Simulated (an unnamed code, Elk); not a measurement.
Files that Elk wrote for Tl, in atomic units. Method: Elk 11.2.3 with local patches, DFT, PBE, all-electron APW+lo, Dirac cores, scalar-relativistic bands.

```
CELL_PARAMETERS angstrom
0.00000 2.16500 2.16500
2.16500 0.00000 2.16500
2.16500 2.16500 0.00000
ATOMIC_POSITIONS crystal
Tl 0.00000 0.00000 0.00000
```

The geometry is COD entry 2300517, unchecked; take it as a test cell.

Numerical set-up: a Γ-centred 11×11×11 k mesh, Fermi–Dirac smearing of 0.0544 eV, R·Kmax = 8 on the mean sphere radius, lmax = 10, no spin polarisation; the unnamed code's LAPW agrees with Elk's plain run of this crystal in finding no gap (where the two part, Elk's levels and gaps are left out).

LINENGY.OUT

```
Species : 1 (Tl), atom : 1
 APW functions :
  l = 0, energy derivative = 0 :   0.1500000000    
  l = 1, energy derivative = 0 :   0.1500000000    
  l = 2, energy derivative = 0 :   0.1500000000    
  l = 3, energy derivative = 0 :   0.1500000000    
  l = 4, energy derivative = 0 :   0.1500000000    
  l = 5, energy derivative = 0 :   0.1500000000    
  l = 6, energy derivative = 0 :   0.1500000000    
  l = 7, energy derivative = 0 :   0.1500000000    
  l = 8, energy derivative = 0 :   0.1500000000    
  l = 9, energy derivative = 0 :   0.1500000000    
  l = 10, energy derivative = 0 :   0.1500000000    
 local-orbital functions :
  l.o. = 1, l = 0, energy derivative = 0 :   0.1500000000    
  l.o. = 1, l = 0, energy derivative = 1 :   0.1500000000    
  l.o. = 2, l = 1, energy derivative = 0 :   0.1500000000    
  l.o. = 2, l = 1, energy derivative = 1 :   0.1500000000    
  l.o. = 3, l = 2, energy derivative = 0 :   0.1500000000    
  l.o. = 3, l = 2, energy derivative = 1 :   0.1500000000    
  l.o. = 4, l = 1, energy derivative = 0 :   0.1500000000    
  l.o. = 4, l = 1, energy derivative = 0 :   -2.282504906    
  l.o. = 5, l = 2, energy derivative = 0 :   0.1500000000    
  l.o. = 5, l = 2, energy derivative = 0 :  -0.5187504624E-01
```

EVALCORE.OUT

```
Species :    1 (Tl), atom :    1
 n =  1, l =  0, k =  1 :   -3141.272437    
 n =  2, l =  0, k =  1 :   -558.4169076    
 n =  2, l =  1, k =  1 :   -535.9141515    
 n =  2, l =  1, k =  2 :   -459.9866048    
 n =  3, l =  0, k =  1 :   -132.8988022    
 n =  3, l =  1, k =  1 :   -122.7732479    
 n =  3, l =  1, k =  2 :   -105.8921357    
 n =  3, l =  2, k =  2 :   -89.22825827    
 n =  3, l =  2, k =  3 :   -85.62399430    
 n =  4, l =  0, k =  1 :   -29.27730507    
 n =  4, l =  1, k =  1 :   -24.91779708    
 n =  4, l =  1, k =  2 :   -20.81354006    
 n =  4, l =  2, k =  2 :   -13.71113707    
 n =  4, l =  2, k =  3 :   -12.94550629    
 n =  4, l =  3, k =  3 :   -3.777553684    
 n =  4, l =  3, k =  4 :   -3.608437250    
 n =  5, l =  0, k =  1 :   -4.298670403
```

(1) The reference level, the Fermi level, lies at 0.38459 Ha. How far below it, in eV, is the 3p1/2 level of the first atom?

Answers

(1) 3351.3 eV.

Wall time: unnamed code, 25 s on one thread of Intel Xeon Platinum 8259CL (Skylake/Cascade Lake). Some hosts were shared with other jobs. The unnamed code was a development build.
